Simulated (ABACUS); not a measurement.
**MnS: equation of state with PBEsol**

Crystal: MnS.

```
Mn S
1.0
     0.00000    2.60450    2.60450
     2.60450    0.00000    2.60450
     2.60450    2.60450    0.00000
Mn S
1 1
Direct
  0.00000 0.00000 0.00000
  0.50000 0.50000 0.50000
```

```
Program                                       : ABACUS 3.10.1
Task                                          : equation of state
Functional                                    : PBEsol
Potentials or basis                           : SSSP 1.3 efficiency PBE
Cutoff                                        : 748 eV
Density cutoff                                : 5987 eV
Basis                                         : plane waves
k mesh                                        : 7 × 7 × 7
Occupations                                   : fermi-dirac, width 0.05 eV
Spin                                          : collinear spin, ferromagnetic start
Starting moments                              : [4.0, 0.0] μB
Radial cutoff of the potentials (pseudo_rcut) : 10 bohr
SCF threshold on the density                  : 1e-08
Max SCF steps                                 : 100
Eigensolver                                   : dav
Mixing                                        : broyden
Mixing share                                  : 0.4
Symmetry key                                  : 1
```

* Equilibrium volume: 15.47 Å³/atom (rough: see the caveat)
* Bulk modulus: 65 GPa (rough)

Energy against volume, from the lowest point:
| volume (Å³/atom) | energy (meV/atom) |
| --- | --- |
| 16.607 | 0.00 |
| 17.314 | 23.76 |
| 18.021 | 56.44 |
| 18.727 | 96.75 |

All runs of the series together: 120 s on 4 threads of Intel(R) Xeon(R) 6975P-C (Granite Rapids), with other jobs on the host.

Caveat: the fit is doubtful: noisy points or a state that changes with volume; the minimum lies near or beyond the end of the volumes run; the potentials were made for another functional, which shifts forces and pressure.
